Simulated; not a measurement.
**AlP: how the free axis answers a strain**

AlP, P6_3mc, a = 3.888 Å, c = 6.381 Å. This isn't the usual stable structure of the compound. The program: PBE, PAW, 420 eV, Γ-centred 9×9×4 mesh on 4 atoms, Gaussian smearing 0.02 eV; no spin polarisation. Series: uniaxial strain along a, with b, c and atoms relaxed; x is the strain in per cent. y is the change of c in per cent of 6.381 Å.

| x (%) | y (%) |
| --- | --- |
| -4.5 | 0.73 |
| -3.0 | 0.50 |
| -1.5 | 0.26 |
| 0.0 | 0.00 |
| 1.5 | -0.25 |
| 3.0 | -0.50 |
| 4.5 | ? |

Fit y = c1 x + c2 x² to the other rows, say what c1 measures, and predict the missing y.

Least squares on the rows shown. y = −0.1661 x − 0.0005739 x². So −c1 = 0.166 is Poisson's ratio for this pair of axes. Along b the same runs (not shown) give 0.01. At x = 4.5 the fit asked for gives -0.76 %. The run gave -0.77 %, so the fit is 0.01 % too high, within twice the rms miss on the fitted rows (0.007 %).

Time and hardware: 14 of the runs behind this (inputs of 4 atoms) took 4.2 s to 1.7 min of wall time each (median 38 s), on one thread of Arm Neoverse V1. The hosts were shared with other jobs. The program was a development build.
